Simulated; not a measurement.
**One structure, 3 elements: ZnSe, CdSe, HgSe**

Plane-wave DFT with scalar-relativistic PAW potentials, cutoff 420 eV, Γ-centred meshes chosen by cell and gap, Gaussian smearing with energies taken to zero width. Every cell was relaxed (cell and atoms) in a run of its own, within the symmetry of its start. Functional: PBE.

All members share space group F-43m and the same sites; only the element on one set of sites changes (Zn, Cd, Hg). Members needn't be the stable form of their composition. Energies over the elements, where given, are against the elements' standard states in the same functional (H₂, N₂, O₂ and halogens uncorrected, Hg as a solid). The first member:

Space group F-43m (No. 216). a = 5.732 Å, b = 5.732 Å, c = 5.732 Å, α = 90.00°, β = 90.00°, γ = 90.00°
```csv
atom,site,symmetry,x,y,z
Zn,4a,-43m,0.0000,0.0000,0.0000
Se,4d,-43m,0.2500,0.2500,0.7500
```

| compound | V (Å³/atom) | a (Å) | gap on mesh (eV) | energy over elements (eV/atom) |
| --- | --- | --- | --- | --- |
| ZnSe | 23.54 | 5.732 | 1.15 | -0.713 |
| HgSe | 30.66 | 6.260 | 0.00 | -0.219 |

Question: Predict the member with Cd.

Answer: V (Å³/atom) 29.75, a (Å) 6.197, gap on mesh (eV) 0.49, energy over elements (eV/atom) -0.633. Interpolating linearly in period between Zn and Hg would give 27.10 Å³/atom (8.9 % too small), with -0.466 eV/atom over the elements. Over the whole series the volume grows at each step down the group; a gap opens only for Zn, Cd (gaps under about 0.1 eV aren't resolved; a zero can be real, or an error of the semilocal functional, which closes small gaps); binding against the elements weakens.

Spin-orbit coupling is left out, which matters for the bands of heavy elements.

Time and hardware: 7 timed runs behind this took 9.8 to 75 s of wall time each (median 12 s), on 1 to 4 threads of AMD EPYC (Zen 3) or Arm Neoverse V1 (where recorded). Launch command of the longest: `dft run input.yaml --threads 1 --pin off --max-ram 2560MiB --backend cpu --events-out ev --progress --plain --runs-dir out`. Some hosts were shared, so the times are rough. The program was a development build.
